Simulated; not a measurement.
WN2 (P-6m2) from a database of computed structures at its r2SCAN geometry, run at 3 levels of theory. Spin-unpolarised throughout; all numbers are computed.

The HSE06 input:
```yaml
crystal:
  lattice:
    - [2.9100206186, 0.0, 0.0]
    - [-1.4550103093, 2.5201517812, 0.0]
    - [0.0, 0.0, 3.8928188978]
  atoms:
    - { symbol: W, position: [0.6666666667, 0.3333333333, 0.5] }
    - { symbol: "N", position: [0.0, 0.0, 0.8180545412] }
    - { symbol: "N", position: [0.0, 0.0, 0.1819454588] }
kpoints:
  mp_grid: { grid: [9, 9, 4] }
  band_path:
    path:
      - [0.0, 0.0, 0.0]
      - [0.5, 0.0, 0.0]
      - [0.3333333333, 0.3333333333, 0.0]
      - [0.0, 0.0, 0.5]
      - [0.5, 0.0, 0.5]
      - [0.3333333333, 0.3333333333, 0.5]
      - [0.268229, 0.268229, -0.5]
      - [0.3, 0.3, 0.5]
    npoints: 1
hamiltonian:
  xc: hse06
scf:
  occupations: { method: fixed }
  n_extra_bands: 4
output:
  forces: true
  stress: true
  eigenvalues: true
  write_density: true
  write_potential: true
  elf: true
  volumetric_format: npy
```

Main results, then, where recorded, the levels near the gap in eV from the Fermi energy (columns number the bands from 0), one row a point of the path (Γ, M, K, A, L, H, H–A (0.20), H–A (0.10)):
```
Crystal: 3 atoms, lattice volume = 28.549 Å³
Symmetry: 12 space group operations
Space group: P-6m2 (ITA 187)
```
```
Basis set: ecut = 420 eV, 565 PW (Γ)
Bands: 16, of which v1, the nominal top of the filled ones, is band 12 counted from 1 (11 counted from 0)
k-points: 36 of 324 (time reversal used)
Exchange kernel: α = 0.2500, screened, ω = 0.2079 Å⁻¹, Wigner–Seitz truncation, v(0) = 1041.8987 eV·Å³, q-mesh 9×9×4
hybrid outer 1: dexx = +8.781e-3 eV, tail = 1.96e-5 eV
hybrid outer 2: dexx = +6.155e-7 eV, tail = 9.00e-9 eV, Δε = 1.88e-3 eV, ΔF = 2.63e-3 eV/Å
Free energy (F): -11154.210973 eV
Fermi energy:    17.478213 eV
--- Forces (eV/Å), atoms counted from 1 ---
  atom   1  W       0.00000      0.00000      0.00000
  atom   2  N       0.00000      0.00000      0.07413
  atom   3  N       0.00000      0.00000    -0.07413
--- Stress (GPa, compression-positive) ---
       -4.751886       0.000000       0.000000
        0.000000      -4.751886       0.000000
        0.000000       0.000000      -7.921694
  P = ⅓ Tr σ = -5.8085 GPa (-58.085 kbar)
```
```tsv
band_9	band_10	band_11	band_12	band_13	band_14
-2.436	-2.436	-1.317	2.030	2.030	4.328
-4.519	-3.689	-2.543	3.911	4.245	6.524
-6.796	-1.501	-1.164	1.661	5.795	5.841
-5.015	-5.015	-3.770	3.392	3.392	5.644
-6.325	-2.266	-1.443	4.632	4.734	5.175
-4.468	-4.223	0.000	2.232	2.380	5.451
-5.635	-3.012	-0.630	1.656	4.110	5.399
-5.050	-3.626	-0.181	1.811	3.149	5.447
```

With HSE06 the valence top lies at H and the conduction bottom at H–A (0.20 of the way from H), 1.66 eV higher; the smallest vertical gap, at H–A (0.10 of the way from H), is 1.99 eV. The lowest empty level at K lies only 5 meV higher, so the place of the conduction bottom isn't settled.

Task: In the first input these blocks are replaced (the band path and keys that only write files left aside):
```yaml
hamiltonian:
  xc: pbe0
```
What comes out?

Result:
```
Basis set: ecut = 420 eV, 565 PW (Γ)
Bands: 16, of which v1, the nominal top of the filled ones, is band 12 counted from 1 (11 counted from 0)
k-points: 36 of 324 (time reversal used)
hybrid outer 1: dexx = +1.315e-2 eV, tail = 2.78e-5 eV
hybrid outer 2: dexx = +1.814e-6 eV, tail = 1.39e-8 eV, Δε = 2.65e-3 eV, ΔF = 1.81e-3 eV/Å
Free energy (F): -11151.851282 eV
Fermi energy:    17.189853 eV
--- Forces (eV/Å), atoms counted from 1 ---
  atom   1  W       0.00000      0.00000      0.00000
  atom   2  N       0.00000      0.00000      0.07766
  atom   3  N       0.00000      0.00000    -0.07766
--- Stress (GPa, compression-positive) ---
       -4.587296       0.000000       0.000000
        0.000000      -4.587296       0.000000
        0.000000       0.000000      -7.718616
  P = ⅓ Tr σ = -5.6311 GPa (-56.311 kbar)
```
```tsv
band_9	band_10	band_11	band_12	band_13	band_14
-2.496	-2.496	-1.367	2.681	2.681	4.988
-4.626	-3.790	-2.632	4.596	4.929	7.223
-6.917	-1.540	-1.247	2.282	6.488	6.542
-5.116	-5.116	-3.883	4.073	4.073	6.350
-6.441	-2.353	-1.517	5.327	5.417	5.857
-4.582	-4.318	0.000	2.839	3.047	6.130
-5.751	-3.103	-0.645	2.266	4.792	6.080
-5.162	-3.722	-0.184	2.418	3.818	6.127
```
With PBE0 the valence top lies at H and the conduction bottom at H–A (0.20 of the way from H), 2.27 eV higher; the smallest vertical gap, at H–A (0.10 of the way from H), is 2.60 eV. The lowest empty level at K lies only 16 meV higher, so the place of the conduction bottom isn't settled. The mean pressure at these positions is -5.6 GPa, compression counted positive. The stress of a hybrid is loosely converged here.

Task: Another run on the same cell gave
```
Basis set: ecut = 500 eV, 723 PW (Γ)
Bands: 16, of which v1, the nominal top of the filled ones, is band 12 counted from 1 (11 counted from 0)
k-points: 36 of 324 (time reversal used)
hybrid outer 1: dexx = +8.983e-3 eV, tail = 1.37e-5 eV
hybrid outer 2: dexx = +1.276e-6 eV, tail = 6.31e-9 eV, Δε = 2.64e-3 eV, ΔF = 5.95e-3 eV/Å
Free energy (F): -11163.144837 eV
Fermi energy:    17.088470 eV
--- Forces (eV/Å), atoms counted from 1 ---
  atom   1  W       0.00000      0.00000      0.00000
  atom   2  N       0.00000      0.00000      0.00056
  atom   3  N       0.00000      0.00000    -0.00056
--- Stress (GPa, compression-positive) ---
       -7.447395       0.000000       0.000000
        0.000000      -7.447395       0.000000
        0.000000       0.000000     -11.397663
  P = ⅓ Tr σ = -8.7642 GPa (-87.642 kbar)
```
```tsv
band_9	band_10	band_11	band_12	band_13	band_14
-2.542	-2.542	-1.356	2.774	2.774	5.216
-4.700	-3.838	-2.662	4.671	5.053	7.438
-7.009	-1.568	-1.262	2.317	6.666	6.736
-5.217	-5.217	-3.984	4.260	4.260	6.538
-6.559	-2.400	-1.550	5.423	5.553	6.114
-4.649	-4.392	0.000	2.864	3.173	6.336
-5.841	-3.161	-0.668	2.347	4.898	6.284
-5.242	-3.785	-0.192	2.488	3.911	6.332
```
Which level of theory gave it?

Result: It is r2SCAN0, judged by the exchange loop and the size of the gap (a near hybrid could fit too), on 9×9×4; the blocks that differ from the first input, but for the band path:
```yaml
hamiltonian:
  xc: r2scan0
```
r2SCAN0 gives an indirect gap of 2.32 eV, from H to K; the least direct gap is 2.68 eV at H–A (0.10 of the way from H). The lowest empty level at H–A (0.20 of the way from H) lies only 30 meV higher, so the place of the conduction bottom isn't settled. With the atoms held, the mean pressure is -8.8 GPa (compression positive). (The program warns that its thresholds are loose for a hybrid's stress.)

Totals of different functionals can't be compared.

No spin-orbit coupling is included; it can move band edges with weight on the heavy atoms by tenths of an eV.

The meshes of the hybrids are coarse, so their gaps aren't converged to the digits shown.

Wall-clock times with 3 atoms in the input: PBE band structure, 1.4 s; PBE relaxation, 7.1 s; r2SCAN relaxation, 10 s; PBE0 single point, 35 s; HSE06 single point, 36 s; r2SCAN0 single point, 41 s. They ran on 2 threads of Intel Xeon 6975P-C (Granite Rapids). Launch command: `dft run input.yaml --threads 2 --pin off --max-ram 2211MiB --backend cpu --events-out ev --progress --plain --runs-dir out`. This isn't a like-for-like benchmark. The hosts were shared, so the times are rough. The program was a development build.
